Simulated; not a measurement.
Rb2PdC2 (P-3m1) from a database structure at its r2SCAN geometry, run in a plane-wave code at 4 levels of theory. No magnetic order and no zero-point or thermal motion.

The LDA input:
```yaml
crystal:
  lattice:
    - [5.3819525531, 0.0, 0.0]
    - [-2.6909762765, 4.660907633, 0.0]
    - [0.0, 0.0, 5.2739796937]
  atoms:
    - { symbol: Rb, position: [0.3333333333, 0.6666666667, 0.283057953] }
    - { symbol: Rb, position: [0.6666666667, 0.3333333333, 0.716942047] }
    - { symbol: Pd, position: [0.0, 0.0, 0.0] }
    - { symbol: C, position: [0.0, 0.0, 0.6196111077] }
    - { symbol: C, position: [0.0, 0.0, 0.3803888923] }
kpoints:
  mp_grid: { grid: [6, 6, 6] }
  band_path:
    path:
      - [0.0, 0.0, 0.0]
      - [0.5, 0.0, 0.0]
      - [0.3333333333, 0.3333333333, 0.0]
      - [0.0, 0.0, 0.5]
      - [0.5, 0.0, 0.5]
      - [0.3333333333, 0.3333333333, 0.5]
      - [0.0, 0.5, 0.5]
    npoints: 1
hamiltonian:
  xc: lda
scf:
  occupations: { method: fixed }
  n_extra_bands: 5
output:
  forces: true
  stress: true
  eigenvalues: true
```

Main results, then, where recorded, the levels near the gap in eV from the Fermi energy (columns number the bands from 0), one row a point of the path (Γ, M, K, A, L, H, L):
```
Crystal: 5 atoms, lattice volume = 132.297 Å³
Symmetry: 12 space group operations
Space group: P-3m1 (ITA 164)
```
```
Basis set: ecut = 420 eV, 2579 PW (Γ)
k-points: 34 of 216
SCF 1 converged in 7 iterations: F = -13671.626488 eV  dr2 = 9.91e-8
Free energy (F): -13671.626488 eV
Fermi energy:    5.019701 eV
--- Forces (eV/Å), atoms counted from 1 ---
  atom   1  Rb      0.00000      0.00000    -0.04712
  atom   2  Rb      0.00000      0.00000      0.04712
  atom   3  Pd      0.00000      0.00000      0.00000
  atom   4  C       0.00000      0.00000      0.60693
  atom   5  C       0.00000      0.00000    -0.60693
--- Stress (GPa, compression-positive) ---
       -1.924311       0.000000       0.000000
        0.000000      -1.924311       0.000000
        0.000000       0.000000      -3.706892
  P = ⅓ Tr σ = -2.5185 GPa (-25.185 kbar)
```
```tsv
band_18	band_19	band_20	band_21	band_22	band_23	band_24
-1.852	-1.443	-1.079	-1.079	3.611	3.670	4.960
-1.794	-1.168	-1.040	-0.527	2.218	3.136	4.202
-1.824	-1.105	-1.105	-0.478	2.522	2.522	4.950
-1.090	-1.090	-0.009	-0.009	2.326	2.326	3.553
-1.053	-0.806	-0.012	0.000	1.505	2.762	4.489
-1.078	-0.732	-0.041	-0.041	2.003	2.003	4.522
-1.053	-0.806	-0.012	0.000	1.505	2.762	4.489
```

With LDA the gap is 1.50 eV and direct, at L.

Question: In the first input these blocks are replaced (the band path and keys that only write files left aside):
```yaml
hamiltonian:
  xc: pbe
scf:
  occupations: { method: fixed }
  n_extra_bands: 10
magnetization:
  noncollinear: true
  spin_orbit: true
```
What comes out?

Answer:
```
Basis set: ecut = 420 eV, 2579 PW (Γ)
k-points: 34 of 216
SCF 1 converged in 12 iterations: F = -14012.373848 eV  dr2 = 2.70e-9
Free energy (F): -14012.373848 eV
Fermi energy:    5.496847 eV
--- Forces (eV/Å), atoms counted from 1 ---
  atom   1  Rb      0.00000      0.00000    -0.02263
  atom   2  Rb      0.00000      0.00000      0.02263
  atom   3  Pd      0.00000      0.00000      0.00000
  atom   4  C       0.00000      0.00000      0.58016
  atom   5  C       0.00000      0.00000    -0.58016
--- Stress (GPa, compression-positive) ---
        0.770294       0.000000       0.000000
        0.000000       0.770294       0.000000
        0.000000       0.000000       1.553367
  P = ⅓ Tr σ = 1.0313 GPa (10.313 kbar)
```
```tsv
band_36	band_37	band_38	band_39	band_40	band_41	band_42	band_43	band_44	band_45	band_46	band_47	band_48	band_49
-1.903	-1.903	-1.425	-1.425	-1.308	-1.308	-1.012	-1.012	3.672	3.672	3.701	3.701	4.925	4.925
-1.883	-1.883	-1.339	-1.339	-1.023	-1.023	-0.569	-0.569	2.256	2.256	3.180	3.180	4.179	4.179
-1.883	-1.883	-1.329	-1.329	-1.033	-1.033	-0.522	-0.522	2.556	2.556	2.570	2.570	4.896	4.896
-1.253	-1.253	-1.026	-1.026	-0.142	-0.142	-0.007	-0.007	2.248	2.248	2.331	2.331	3.665	3.665
-1.021	-1.021	-0.887	-0.887	-0.130	-0.130	0.000	0.000	1.504	1.504	2.713	2.713	4.590	4.590
-1.006	-1.006	-0.829	-0.829	-0.154	-0.154	-0.033	-0.033	1.962	1.962	2.012	2.012	4.605	4.605
-1.021	-1.021	-0.887	-0.887	-0.130	-0.130	0.000	0.000	1.504	1.504	2.713	2.713	4.590	4.590
```
With PBE+SOC the gap is 1.50 eV and direct, at L. With the atoms held, the mean pressure is +1.03 GPa (compression positive).

r2SCAN. Against the first input these blocks differ (the band path and keys that only write files left aside):
```yaml
hamiltonian:
  xc: r2scan
```

```
Basis set: ecut = 500 eV, 3367 PW (Γ)
k-points: 34 of 216
SCF 1 converged in 7 iterations: F = -14045.284909 eV  dr2 = 4.35e-8
Free energy (F): -14045.284909 eV
Fermi energy:    5.290055 eV
--- Forces (eV/Å), atoms counted from 1 ---
  atom   1  Rb      0.00000      0.00000      0.00072
  atom   2  Rb      0.00000      0.00000    -0.00072
  atom   3  Pd      0.00000      0.00000      0.00000
  atom   4  C       0.00000      0.00000      0.06830
  atom   5  C       0.00000      0.00000    -0.06830
--- Stress (GPa, compression-positive) ---
        0.009885       0.000000       0.000000
        0.000000       0.009885       0.000000
        0.000000       0.000000      -0.116213
  P = ⅓ Tr σ = -0.0321 GPa (-0.321 kbar)
```
```tsv
band_18	band_19	band_20	band_21	band_22	band_23	band_24
-1.932	-1.358	-1.202	-1.202	3.904	3.966	5.333
-1.878	-1.277	-1.165	-0.528	2.522	3.404	4.568
-1.908	-1.221	-1.221	-0.479	2.816	2.816	5.313
-1.211	-1.185	-0.011	-0.011	2.561	2.561	4.024
-1.175	-0.827	-0.013	0.000	1.737	2.983	4.875
-1.199	-0.760	-0.034	-0.034	2.229	2.229	4.967
-1.175	-0.827	-0.013	0.000	1.737	2.983	4.875
```

The r2SCAN gap is direct at L: 1.74 eV. The mean stress is close to zero (-0.03 GPa).

Question: In the first input these blocks are replaced (the band path and keys that only write files left aside):
```yaml
kpoints:
  mp_grid: { grid: [6, 6, 4] }
hamiltonian:
  xc: pbe0
```
What comes out?

Answer:
```
Basis set: ecut = 420 eV, 2579 PW (Γ)
k-points: 24 of 144
SCF 1 stopped early in 4 iterations: F = -14009.280737 eV  dr2 = 2.35e-5
SCF 2 stopped early in 7 iterations: F = -14016.051813 eV  dr2 = 3.77e-6
hybrid outer 1: dexx = +2.133e-2 eV, tail = 6.26e-5 eV
SCF 3 converged in 5 iterations: F = -14016.052214 eV  dr2 = 9.88e-10
hybrid outer 2: dexx = +4.101e-6 eV, tail = 5.84e-8 eV, Δε = 2.80e-3 eV, ΔF = 4.44e-3 eV/Å
Free energy (F): -14016.052215 eV
Fermi energy:    4.420119 eV
--- Forces (eV/Å), atoms counted from 1 ---
  atom   1  Rb      0.00000      0.00000    -0.01515
  atom   2  Rb      0.00000      0.00000      0.01515
  atom   3  Pd      0.00000      0.00000      0.00000
  atom   4  C       0.00000      0.00000    -0.60626
  atom   5  C       0.00000      0.00000      0.60626
--- Stress (GPa, compression-positive) ---
        0.338250       0.000000       0.000000
        0.000000       0.338250       0.000000
        0.000000       0.000000       0.043225
  P = ⅓ Tr σ = 0.2399 GPa (2.399 kbar)
```
```tsv
band_18	band_19	band_20	band_21	band_22	band_23	band_24
-2.189	-1.498	-1.498	-1.296	5.410	5.436	6.911
-2.136	-1.572	-1.460	-0.354	3.907	4.873	6.050
-2.155	-1.512	-1.512	-0.290	4.226	4.226	6.859
-1.508	-1.097	-0.022	-0.022	4.060	4.060	5.369
-1.470	-0.683	-0.022	0.000	3.110	4.501	6.384
-1.495	-0.590	-0.044	-0.044	3.647	3.647	6.410
-1.470	-0.683	-0.022	0.000	3.110	4.501	6.384
```
The PBE0 gap is direct at L: 3.11 eV. The mean stress, +0.2 GPa, is small, and the program warns that its thresholds are loose for a hybrid's stress.

Small level splittings and stresses of the hybrids carry the error of their coarser meshes.

Totals of different functionals, or with and without spin-orbit coupling, can't be compared.

Only the levels marked +SOC include spin-orbit coupling.

Time and hardware: 7 timed runs behind this (inputs of 5 atoms) took 1.5 to 71 s of wall time each (median 3.6 s), on 4 threads of Intel Xeon Platinum 8488C (Sapphire Rapids). Among them: LDA single point, 1.5 s; PBE band structure, 2.5 s; r2SCAN single point, 3.5 s; PBE relaxation, 3.6 s; r2SCAN relaxation, 8.6 s; PBE0 single point, 71 s. Launch command: `dft run input.yaml --threads 4 --pin off --max-ram 5529MiB --backend cpu --events-out ev --progress --plain --runs-dir out`. Each time covers all that its run computed. The hosts were shared, so the times are rough. The program was a development build.
